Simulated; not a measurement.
Crystal: HfN.

```
Hf N
1.0
     0.00000    2.16189    2.16189
     2.16189    0.00000    2.16189
     2.16189    2.16189    0.00000
Hf N
1 1
Direct
  0.00000 0.00000 0.00000
  0.50000 0.50000 0.50000
```

The cell isn't the ideal one: volume scaled by 0.88.

- Program: an electronic-structure code
- Task: relaxation of cell and atoms
- Functional: r2SCAN
- Potentials or basis: all-electron LAPW, scalar-relativistic
- Basis error allowed: 0.002 eV/atom
- k mesh: 10 × 10 × 10
- Occupations: fermi-dirac, width 0.05 eV
- Spin: collinear spin, random start
- Starting moments: [-0.32, 0.0] μB

At the start: volume 10.10 Å³/atom.

Problem. How do energy, volume and symmetry change on relaxing?

Solution. Over 5 steps the energy falls by 211.4 meV/atom and the volume is 11.59 Å³/atom (+14.7 %); space group Fm-3m (No. 225, to 0.05 Å); moment 0.00 μB per cell.

Step by step:
```tsv
step	energy change (eV)	largest force (eV/Å)	volume (Å³)
1	0.0000	0.0000	20.21
2	-0.4220	0.0000	23.31
3	-0.4227	0.0000	23.20
4	-0.4227	0.0000	23.17
5	-0.4227	0.0000	23.17
```

Final structure:
```
CELL_PARAMETERS angstrom
0.00000 2.26284 2.26284
2.26284 0.00000 2.26284
2.26284 2.26284 0.00000
ATOMIC_POSITIONS crystal
Hf 0.00000 0.00000 0.00000
N 0.50000 0.50000 0.50000
```

Caveat: the starting moments weren't kept.

The r2SCAN cell relaxation behind this (2 atoms in its input) took 95 s on one thread of Intel Xeon 6975P-C (Granite Rapids), with a peak memory of 0.59 GiB. Command: `dft run input.yaml --threads 1 --pin off --max-ram 2560MiB --backend cpu --events-out ev --progress --plain --runs-dir out`. The host was shared with other jobs. The program was a development build.
